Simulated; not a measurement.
**BaCuB₂O₅: relaxation**

input.yaml:

```yaml
crystal:
  lattice:
    - [3.26838693, 4.61908499, 0.0]
    - [3.26838693, -4.61908499, 0.0]
    - [0.42812089, 0.0, -3.97974114]
  atoms:
    - { symbol: Ba, position: [0.0, 0.0, 0.0] }
    - { symbol: B, position: [0.4879, 0.8705, 0.6] }
    - { symbol: B, position: [0.1295, 0.5121, 0.4] }
    - { symbol: O, position: [0.238, 0.762, 0.5] }
    - { symbol: O, position: [0.5411, 0.0853, 0.757] }
    - { symbol: O, position: [0.9147, 0.4589, 0.243] }
    - { symbol: O, position: [0.6666, 0.7608, 0.535] }
    - { symbol: O, position: [0.2392, 0.3334, 0.465] }
    - { symbol: Cu, position: [0.5898, 0.4102, 0.5] }
kpoints:
  mp_grid: { grid: [4, 4, 5], shift: [0, 0, 0] }
magnetization:
  spin_polarized: true
scf:
  occupations: { method: fermi_dirac }
  lower_state_search: "off"
hamiltonian:
  pseudopotentials: { kind: paw }
  xc: pbe
basis:
  ecutwfc: 420
  fft_grid_basis: typed
relax:
  max_steps: 80
  f_tol: 0.03
output:
  forces: true
  stress: true
  eigenvalues: true
  populations: true
  elf: true
  write_potential: true
  volumetric_format: npy
  dos:
    e_range: [-12, 8]
    de: 0.05
    projected: { site_lists: { B: [B], Ba: [Ba], Cu: [Cu], O: [O] } }
  bader: false
checkpoint:
  read: saved_state
```

Run with:

```bash
dft run input.yaml --threads 2 --pin off --max-ram 4096MiB --backend cpu --events-out ev --progress --plain --runs-dir out
```

Origin of the cell: a database entry, scaled a little.

The smearing width isn't typed, so it takes its default of 0.1 eV.

The saved state is a converged single point of the same cell, with its larger moments on Cu9 up.

Steps:

```tsv
step	ΔF (meV/atom)	max force component (eV/Å)	SCF iterations	step was
1	0.0	0.530	10	accepted
2	-0.1	0.372	6	accepted
3	-2.3	0.189	6	accepted
4	-2.7	0.185	5	accepted
5	-2.8	0.051	5	accepted
6	-2.8	0.034	7	accepted
7	-2.8	0.018	6	accepted
```

Step 1, with forces in eV/Å:

```xyz
9
Lattice="3.268 4.619 0.000 3.268 -4.619 0.000 0.428 0.000 -3.980" Properties=species:S:1:pos:R:3:forces:R:3 pbc="T T T" step=1
Ba    0.000    0.000    0.000    0.000    0.116    0.000
B     4.697   -1.767   -2.388   -0.343   -0.260    0.269
B     2.268   -1.767   -1.592    0.343   -0.260   -0.269
O     3.482   -2.420   -1.990    0.000    0.267    0.000
O     2.371    2.105   -3.013    0.037    0.099   -0.019
O     4.593    2.105   -0.967   -0.037    0.099    0.019
O     4.894   -0.435   -2.129    0.323   -0.295   -0.072
O     2.071   -0.435   -1.851   -0.323   -0.295    0.072
Cu    3.482    0.830   -1.990    0.000    0.530    0.000
```

Step 2, with forces in eV/Å:

```xyz
9
Lattice="3.268 4.619 0.000 3.268 -4.619 0.000 0.428 0.000 -3.980" Properties=species:S:1:pos:R:3:forces:R:3 pbc="T T T" step=2
Ba    0.000    0.119    0.000    0.000   -0.264    0.000
B     4.705   -1.789   -2.353   -0.099    0.153   -0.152
B     2.260   -1.789   -1.627    0.099    0.153    0.152
O     3.482   -2.436   -1.990    0.000    0.153    0.000
O     2.373    2.099   -3.005    0.019   -0.064    0.061
O     4.592    2.099   -0.975   -0.019   -0.064   -0.061
O     4.901   -0.454   -2.112    0.224   -0.219    0.071
O     2.064   -0.454   -1.868   -0.224   -0.219   -0.071
Cu    3.482    0.821   -1.990    0.000    0.372    0.000
```

Step 3, with forces in eV/Å:

```xyz
9
Lattice="3.268 4.619 0.000 3.268 -4.619 0.000 0.428 0.000 -3.980" Properties=species:S:1:pos:R:3:forces:R:3 pbc="T T T" step=3
Ba    0.000    0.054    0.000    0.000   -0.054    0.000
B     4.700   -1.779   -2.371   -0.189   -0.022    0.098
B     2.265   -1.779   -1.609    0.189   -0.022   -0.098
O     3.482   -2.426   -1.990    0.000    0.159    0.000
O     2.370    2.103   -3.011    0.051   -0.025   -0.020
O     4.595    2.103   -0.969   -0.051   -0.025    0.020
O     4.906   -0.449   -2.114    0.108   -0.101    0.000
O     2.059   -0.449   -1.865   -0.108   -0.101    0.000
Cu    3.482    0.838   -1.990    0.000    0.188    0.000
```

Step 4, with forces in eV/Å:

```xyz
9
Lattice="3.268 4.619 0.000 3.268 -4.619 0.000 0.428 0.000 -3.980" Properties=species:S:1:pos:R:3:forces:R:3 pbc="T T T" step=4
Ba    0.000    0.034    0.000    0.000    0.008    0.000
B     4.699   -1.777   -2.369   -0.185   -0.030    0.075
B     2.266   -1.777   -1.611    0.185   -0.030   -0.075
O     3.482   -2.422   -1.990    0.000    0.104    0.000
O     2.369    2.104   -3.011    0.065   -0.023   -0.032
O     4.596    2.104   -0.969   -0.065   -0.023    0.032
O     4.911   -0.449   -2.110    0.034   -0.026    0.001
O     2.054   -0.449   -1.869   -0.034   -0.026   -0.001
Cu    3.482    0.848   -1.990    0.000    0.044    0.000
```

Step 5, with forces in eV/Å:

```xyz
9
Lattice="3.268 4.619 0.000 3.268 -4.619 0.000 0.428 0.000 -3.980" Properties=species:S:1:pos:R:3:forces:R:3 pbc="T T T" step=5
Ba    0.000    0.034    0.000    0.000   -0.003    0.000
B     4.696   -1.778   -2.368   -0.042   -0.017    0.051
B     2.269   -1.778   -1.611    0.042   -0.017   -0.051
O     3.482   -2.420   -1.990    0.000    0.026    0.000
O     2.368    2.104   -3.011    0.016    0.001   -0.022
O     4.597    2.104   -0.969   -0.016    0.001    0.022
O     4.912   -0.452   -2.106   -0.007    0.015   -0.009
O     2.053   -0.452   -1.874    0.007    0.015    0.009
Cu    3.482    0.852   -1.990    0.000   -0.024    0.000
```

Step 6, with forces in eV/Å:

```xyz
9
Lattice="3.268 4.619 0.000 3.268 -4.619 0.000 0.428 0.000 -3.980" Properties=species:S:1:pos:R:3:forces:R:3 pbc="T T T" step=6
Ba    0.000    0.028    0.000    0.000    0.000    0.000
B     4.695   -1.778   -2.367   -0.011    0.012    0.034
B     2.270   -1.778   -1.613    0.011    0.012   -0.034
O     3.482   -2.422   -1.990    0.000    0.012    0.000
O     2.372    2.108   -3.010   -0.016   -0.021   -0.015
O     4.593    2.108   -0.970    0.016   -0.021    0.015
O     4.911   -0.452   -2.106   -0.012    0.010    0.000
O     2.054   -0.452   -1.874    0.012    0.010    0.000
Cu    3.482    0.852   -1.990    0.000   -0.015    0.000
```

Step 7, with forces in eV/Å:

```xyz
9
Lattice="3.268 4.619 0.000 3.268 -4.619 0.000 0.428 0.000 -3.980" Properties=species:S:1:pos:R:3:forces:R:3 pbc="T T T" step=7
Ba    0.000    0.029    0.000    0.000    0.008    0.000
B     4.695   -1.778   -2.364   -0.003   -0.001   -0.018
B     2.270   -1.778   -1.615    0.003   -0.001    0.018
O     3.482   -2.419   -1.990    0.000   -0.010    0.000
O     2.368    2.105   -3.010    0.004    0.004    0.003
O     4.597    2.105   -0.970   -0.004    0.004   -0.003
O     4.911   -0.451   -2.105    0.005    0.000    0.004
O     2.054   -0.451   -1.875   -0.005    0.000   -0.004
Cu    3.482    0.852   -1.990    0.000   -0.003    0.000
```

```yaml
Free_energy_lowered_by: 2.8 meV/atom
Final_pressure: 1.03 GPa
Relaxation_steps_listed: 7
Gap_on_the_mesh: 0.78 eV
Site_moments_at_the_end_small_spheres_which_read_low: Cu9 +0.6 μB
Total_moment: 0.99 μB
```

Caveats: the SCF threshold is looser than advised for a stress; the relaxation held the start's symmetry, so the end may be a saddle point.

The run took 57 s on 2 threads of Intel(R) Xeon(R) 6975P-C (Granite Rapids), with other jobs on the host, peak memory 0.59 GiB, from a saved density.
